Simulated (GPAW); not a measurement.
YSb in GPAW: the effect of target pressure

Crystal: YSb.

```xyz
2
Lattice="0.0000 3.0950 3.0950 3.0950 0.0000 3.0950 3.0950 3.0950 0.0000" Properties=species:S:1:pos:R:3 pbc="T T T"
Sb    0.0000    0.0000    0.0000
Y     3.0950    3.0950    3.0950
```

Alike in all runs:

* Program: GPAW 26.7.0
* Task: relaxation of cell and atoms
* Functional: PBEsol
* Potentials or basis: PAW data sets generated in the run's folder for this functional
* Cutoff: 600 eV
* Basis: pw
* k mesh: 8 × 8 × 8
* Occupations: fermi-dirac, width 0.05 eV
* Spin: no spin polarisation

Each run relaxes the cell or the atoms first.

```tsv
target pressure	target pressure	relaxed volume (Å³/atom)
0 GPa	-	28.50
2 GPa	2 GPa	27.72
5 GPa	5 GPa	26.70
10 GPa	10 GPa	25.32
20 GPa	20 GPa	?
30 GPa	30 GPa	21.80
```

Task: What does the run with target pressure 20 GPa give?

Result: Relaxed volume 23.27 Å³/atom.

Worked out: In Murnaghan's law V^(-B') rises as a straight line in P. The other rows fit best with B' = 3.4, V0 = 28.50 Å³/atom and B0 = 69 GPa, which gives 23.27 Å³/atom at 20 GPa, against the run's 23.27.

Caveats: the real-space grid changes only in steps as the cell moves; the volume moved by over 15 % at a fixed basis, so the end points are rough (some runs).

Time and hardware: 6 timed runs behind this (PBEsol cell relaxation; inputs of 2 atoms) took 62 s to 1.8 min of wall time each (median 89 s), on one thread of Arm Neoverse V2. The hosts were shared with other jobs.
